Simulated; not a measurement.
**How far is PAW off for ThSi₂Pt₂?**

```
Th Si Pt
1.0
    -2.12755    2.12755    4.89220
     2.12755   -2.12755    4.89220
     2.12755    2.12755   -4.89220
Th Si Pt
1 2 2
Direct
  0.00000 0.00000 0.00000
  0.37500 0.37500 0.00000
  0.62500 0.62500 0.00000
  0.75000 0.25000 0.50000
  0.25000 0.75000 0.50000
```

Atoms are numbered in the order listed.

The cell comes from COD entry 1538199, which wasn't checked; take it as a given geometry. Its inner coordinates are ideal values, not refined ones.

Spin–orbit coupling is left out, though it moves levels of the heavy atoms by tenths of an eV or more.

Levels of theory: DFT, PBE, PAW with the program's default frozen-core files, scalar-relativistic; DFT, PBE, all-electron PAW with datasets made for the crystal, scalar-relativistic; DFT, PBE, all-electron LAPW, scalar-relativistic.

For PAW: a Γ-centred 9×9×11 k mesh, Fermi–Dirac smearing of 0.03 eV, cutoff 420 eV, no spin polarisation; this mesh doesn't keep the crystal's whole symmetry, which leaves small spurious terms. The crystal-made all-electron datasets (AE datasets) take a cutoff of 320 eV at this cell. LAPW targets a basis error of 0.5 meV/atom. The runs share mesh, smearing and spin set-up. Plane-wave (PAW) pressures include the program's estimate of the Pulay term.

Stress and pressure are positive in compression.

Levels count from the Fermi level.

```tsv
quantity	PAW	AE datasets	LAPW
pressure (GPa)	5.85	5.88	5.88
stress xx (GPa)	5.93	5.97	5.97
stress zz (GPa)	5.69	5.71	5.71
force on Si2, z (eV/Å)	0.941	0.943	0.943
highest filled level at N (eV)	-0.795	-0.797	-0.796
lowest empty level at N (eV)	0.590	0.593	0.593
highest filled level at X (eV)	-0.703	-0.702	-0.702
lowest empty level at X (eV)	1.489	1.496	1.496
highest filled level at Γ (eV)	-1.163	-1.162	-1.162
lowest empty level at Γ (eV)	0.382	0.384	0.384
```

Cost: 3 timed runs behind this (inputs of 5 atoms) needed 39 s to 4.4 min of wall time each, on 2 threads (processor not recorded). The program was a development build.
